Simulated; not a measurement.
# What a change of settings does to a run on RbCl

The cell comes from COD entry 1011313, which wasn't checked; take it as a given geometry. The listed cell was then made from it by scaling, straining or moving an atom.

First run: DFT, PBE, all-electron LAPW, scalar-relativistic.

Command: `dft run input.yaml --threads 1 --pin off --max-ram 2048MiB --backend cpu --events-out ev --progress --plain --runs-dir out` The run took 14 s on 1 thread of Arm Neoverse V2, with other jobs on the host, peak memory 0.28 GiB.

```yaml
crystal:
  lattice:
    - [3.742, 0.0, 0.0]
    - [0.0, 3.742, 0.0]
    - [0.0, 0.0, 3.742]
  atoms:
    - { symbol: Rb, position: [0.0, 0.0, 0.0] }
    - { symbol: Cl, position: [0.518514698, 0.518514698, 0.518514698] }
kpoints:
  mp_grid: { grid: [7, 7, 7] }
scf:
  occupations: { method: fermi_dirac, width: 0.02 }
hamiltonian:
  xc: pbe
  pseudopotentials: { kind: all_electron, lapw: { basis_error: 0.00025 } }
output:
  forces: true
  stress: true
  eigenvalues: true
```

Result: converged; pressure 5.63 GPa; largest force 0.241 eV/Å; gap on the k mesh 5.78 eV (the mesh can miss the band edges); 8 SCF iterations.

The input is then changed:

```diff
@@ -8,10 +8,11 @@
     - { symbol: Cl, position: [0.518514698, 0.518514698, 0.518514698] }
 kpoints:
-  mp_grid: { grid: [7, 7, 7] }
+  mp_grid: { grid: [7, 7, 7], shift: [0.5, 0.5, 0.5] }
 scf:
-  occupations: { method: fermi_dirac, width: 0.02 }
+  occupations: { method: gaussian, width: 0.025 }
 hamiltonian:
   xc: pbe
   pseudopotentials: { kind: all_electron, lapw: { basis_error: 0.00025 } }
+  dispersion: d3bjatm
 output:
   forces: true
```

Predict the outcome of the changed run.

It converged; pressure 4.30 GPa; largest force 0.240 eV/Å; gap on the k mesh 6.28 eV (the mesh can miss the band edges); 8 SCF iterations.
